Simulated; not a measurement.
Input file:

```yaml
crystal:
  lattice:
    - [3.1234812532, 0.0, 0.0]
    - [-1.5617406266, 2.7050141135, 0.0]
    - [0.0, 0.0, 25.2012470552]
  atoms:
    - { symbol: "N", position: [0.6666666667, 0.3333333333, 0.2976043203] }
    - { symbol: Ta, position: [0.0, 0.0, 0.3482032402] }
    - { symbol: "N", position: [0.3333333333, 0.6666666667, 0.3988021601] }
    - { symbol: Ta, position: [0.6666666667, 0.3333333333, 0.4494010801] }
    - { symbol: "N", position: [0.0, 0.0, 0.5] }
    - { symbol: Ta, position: [0.3333333333, 0.6666666667, 0.5505989199] }
    - { symbol: "N", position: [0.6666666667, 0.3333333333, 0.6011978399] }
    - { symbol: Ta, position: [0.0, 0.0, 0.6517967598] }
    - { symbol: "N", position: [0.3333333333, 0.6666666667, 0.7023956797] }
basis:
  ecutwfc: 420
kpoints:
  mp_grid: { grid: [12, 12, 1] }
hamiltonian:
  xc: pbe
scf:
  occupations: { method: gaussian, width: 0.1 }
output:
  forces: true
  stress: true
  eigenvalues: true
  write_density: true
  write_potential: true
  elf: true
  volumetric_format: npy
efield:
  axis: 3
  dipole_correction: true
  ramp_width: 0.04
```

Run as
```bash
dft run input.yaml --threads 1 --pin off --max-ram 2560MiB --backend cpu --events-out ev --progress --plain --runs-dir out
```

These are results of DFT PBE, scalar-relativistic, plane waves, PAW, not measurements.

Part of what the program printed, abridged (final results; tables in files aren't shown):

```
SCF 1 converged in 8 iterations: F = -41654.335020 eV  dr2 = 1.91e-8
WARN: The output density's exchange-correlation potential varies sharply where the density is thin. Do not read a vacuum level from v_tot or v_xc, or from such a field of the output density. On a cell that repeats whose density bears no net charge and no dipole along the vacuum's axis use v_es (v_loc + v_h of the components); under efield.dipole_correction with no amplitude use v_es + v_field, which holds any external_charges[].barrier, or the levels of the report's work_function block, which leave it out; under a non-zero efield.amplitude the vacuum is tilted and has no level; on a cell that repeats and bears such a dipole with no correction it is tilted too, and efield.dipole_correction wi ...
SCF converged after 8 iterations
Free energy (F): -41654.335020 eV
Harris-Foulkes:  -41654.335020 eV  (|F-HF|=8.92e-9)
Internal energy: -41654.316118 eV  (E = F + TS)
E sigma→0 (E₀):  -41654.325569 eV
Entropy (-TS):   -0.018902 eV (-2.100 meV/atom)
Fermi energy:    4.519407 eV
Dipole field:    D = -0.000011 V/Å  (p = -0.000013 e·Å, saw-weighted, corrected)
Work function:   Φ+ = 7.4285 eV   Φ− = 7.4282 eV
Levels:          The Fermi level and band energies are counted from a zero that moves with the ramp; work functions are not
--- Per-component energies (eV) ---
  E_band       = -1372.413608
  E_kinetic    = 2107.773119
  E_local      = -88505.562052  (includes V_loc(G=0)·N_el)
  E_nonlocal   = 284.037126
  E_hartree    = 43241.890638
  E_xc         = -1173.522499
  E_vxc        = -1197.213020  (∫ρ·V_xc dr)
  E_paw        = -34220.602390  (= ΣΔE_a)
  E_vpaw       = -545.234217  (= ΣTr[D̂ρ^β])
  E_aug_tail   = 0.000800  (compensation charges beyond the density's cutoff)
  E_efield     = 0.000000  (sawtooth field / dipole correction)
  E_vefield    = 0.000000  (∫n·V_field dr)
  E_ewald      = 36611.669139
  E_smearing   = -0.018902  (= −TS)
--- Forces (eV/Å), atoms counted from 1 ---
  atom   1  N      0.00000000     0.00000000     4.91131119
  atom   2  Ta     0.00000000     0.00000000    -5.31653634
  atom   3  N      0.00000000     0.00000000     0.19042464
  atom   4  Ta     0.00000000     0.00000000    -0.16005762
  atom   5  N      0.00000000     0.00000000     0.00000081
  atom   6  Ta     0.00000000     0.00000000     0.16006345
  atom   7  N      0.00000000     0.00000000    -0.19042293
  atom   8  Ta     0.00000000     0.00000000     5.31652622
  atom   9  N      0.00000000     0.00000000    -4.91130977
--- Stress (GPa, compression-positive) ---
       -2.939784       0.000000       0.000000
        0.000000      -2.939784       0.000000
        0.000000       0.000000      -7.516388
  P = ⅓ Tr σ = -4.4653 GPa (-44.653 kbar)
--- Band table (eV; the first three rows and the last of 19) ---
  k-point 0: bands = ["-64.7837", "-64.7571", "-64.4290", "-64.4289", "-31.7196", "-31.3689", "-31.1226", "-31.1226", "-31.0832", "-31.0832", "-30.9249", "-30.8651", "-30.6714", "-30.6714", "-30.6713", "-30.6713", "-13.7305", "-12.7959", "-11.7428", "-8.8398", "-8.7652", "-4.7619", "-2.9848", "-2.4986", "-2.4986", "-1.5465", "-1.5465", "-0.9706", "-0.2348", "-0.2348", "1.6027", "2.3338", "2.4488", "2.4488", "3.0612", "3.0612", "3.3652", "3.3652", "3.5210", "4.4204", "4.4204", "4.4440", "5.6969", "5.6969", "5.8003", "6.3962", "6.3962", "6.4888"]
  k-point 1: bands = ["-64.7809", "-64.7551", "-64.4267", "-64.4267", "-31.7042", "-31.3700", "-31.1594", "-31.1353", "-31.1312", "-31.0897", "-30.9123", "-30.8644", "-30.7109", "-30.7095", "-30.6799", "-30.6798", "-13.6039", "-12.7215", "-11.7626", "-8.8085", "-8.7594", "-4.6508", "-3.0872", "-2.4366", "-2.3458", "-1.8093", "-1.5235", "-0.8497", "-0.6172", "-0.3237", "1.5754", "1.6345", "2.4560", "2.5271", "2.7151", "3.0082", "3.3546", "3.7289", "3.8230", "4.3465", "4.5883", "4.6770", "5.6066", "5.8699", "5.9888", "6.3524", "6.3655", "6.7152"]
  k-point 2: bands = ["-64.7732", "-64.7497", "-64.4206", "-64.4206", "-31.6622", "-31.3956", "-31.2641", "-31.2205", "-31.1682", "-31.1090", "-30.8914", "-30.8657", "-30.8167", "-30.8076", "-30.7033", "-30.7030", "-13.2573", "-12.5328", "-11.8330", "-8.7261", "-8.7134", "-4.3273", "-3.2346", "-2.2972", "-2.2894", "-2.1079", "-1.4918", "-1.4144", "-0.8451", "-0.5319", "1.0516", "1.3328", "2.0522", "2.5717", "2.6002", "2.6461", "3.2804", "3.9863", "3.9944", "4.4636", "5.2592", "5.2643", "5.5735", "6.0093", "6.4343", "6.6983", "6.8623", "6.9270"]
  k-point 18: bands = ["-64.7301", "-64.7301", "-64.3913", "-64.3913", "-31.6174", "-31.5864", "-31.5864", "-31.4698", "-31.3153", "-31.3153", "-31.0656", "-31.0656", "-31.0222", "-31.0222", "-30.8353", "-30.8307", "-11.9940", "-11.8592", "-11.8592", "-8.1359", "-8.1359", "-3.6802", "-3.6802", "-3.0518", "-2.9808", "-2.0749", "-2.0749", "-2.0700", "-1.8387", "-1.8387", "0.7385", "0.7385", "2.3897", "2.3897", "2.4428", "2.4685", "4.2647", "4.4938", "4.4938", "5.5643", "5.8290", "5.8290", "6.9344", "7.2036", "7.2036", "7.6473", "7.7556", "7.7556"]
```

The calculation finished and met its thresholds.

The run took 26 s on 1 thread of Arm Neoverse V1, with other jobs on the host, peak memory 0.45 GiB.

Spin–orbit coupling is left out, which can shift energies with elements as heavy as these. Spin polarisation was left out, and a magnetic state may lie lower.